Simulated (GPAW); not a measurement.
Write an ASE script for GPAW 26.7.0 that does the following.

- Task: relaxation of cell and atoms
- Functional: PBEsol
- Potentials or basis: PAW data sets generated in the run's folder for this functional
- Cutoff: 800 eV
- Basis: pw
- k mesh: 7 × 7 × 7
- Occupations: fermi-dirac, width 0.05 eV
- Spin: no spin polarisation
- Maxiter: 150
- Optimizer: FIRE
- Fmax: 0.02 eV/Å
- Max steps: 40
- Convergence: density=1e-05 forces=0.0001

The structure of ScF3 lies in ScF3.xyz:

```xyz
4
Lattice="4.0124500000 0.0000000000 0.0000000000 0.0000000000 4.0124500000 0.0000000000 0.0000000000 0.0000000000 4.0124500000" Properties=species:S:1:pos:R:3 pbc="T T T"
Sc     0.0000000000      0.0000000000      0.0000000000
F      0.0000000000      0.0000000000      2.0062250000
F      0.0000000000      2.0062250000      0.0000000000
F      2.0062250000      0.0000000000      0.0000000000
```

These files were run (other wordings do the same):

run.py

```python
from ase.filters import FrechetCellFilter
from ase.io import read, write
from ase.optimize import FIRE
from gpaw import GPAW, PW, setup_paths

setup_paths.insert(0, '.')

atoms = read('ScF3.xyz')

calc = GPAW(mode=PW(800),
            xc='PBEsol',
            kpts={'size': (7, 7, 7), 'gamma': True},
            occupations={'name': 'fermi-dirac', 'width': 0.05},
            nbands=30,
            convergence={'density': 1e-05, 'forces': 0.0001},
            maxiter=150,
            txt='gpaw.txt')
atoms.calc = calc
opt = FIRE(FrechetCellFilter(atoms), trajectory='relax.traj', logfile='-')
done = opt.run(fmax=0.02, steps=40)
calc.write('gs.gpw')
write('result.traj', atoms)
print('Converged:', done)
print('Cell:', atoms.cell.cellpar().round(4))
print('Volume:', round(atoms.get_volume(), 4))
print(atoms.get_scaled_positions().round(5))
```

Potentials or basis: PAW data sets generated in the run's folder for this functional, pw.

Command:

```sh
$ gpaw-setup -f PBEsol F Sc
$ OMP_NUM_THREADS=1 python run.py
```

Results of the run:

```
Relaxed volume                         : 16.09 Å³/atom
Relaxed cell                           : a = 4.008 Å, b = 4.008 Å, c = 4.008 Å, α = 90.00°, β = 90.00°, γ = 90.00°
Space group after relaxing (to 0.05 Å) : Pm-3m (No. 221)
Energy gained by relaxing              : -0.3 meV/atom
Ionic steps                            : 5
Pressure after relaxing                : -0.2 GPa
Band gap on the k mesh                 : 6.32 eV, indirect (least direct gap 6.82 eV)
```

Caveat: the real-space grid changes only in steps as the cell moves; an odd mesh through Γ misses points on the zone boundary, where band edges often lie.

It took 2.2 min on 1 thread of Arm Neoverse V2, with other jobs on the host, peak memory 0.26 GiB.
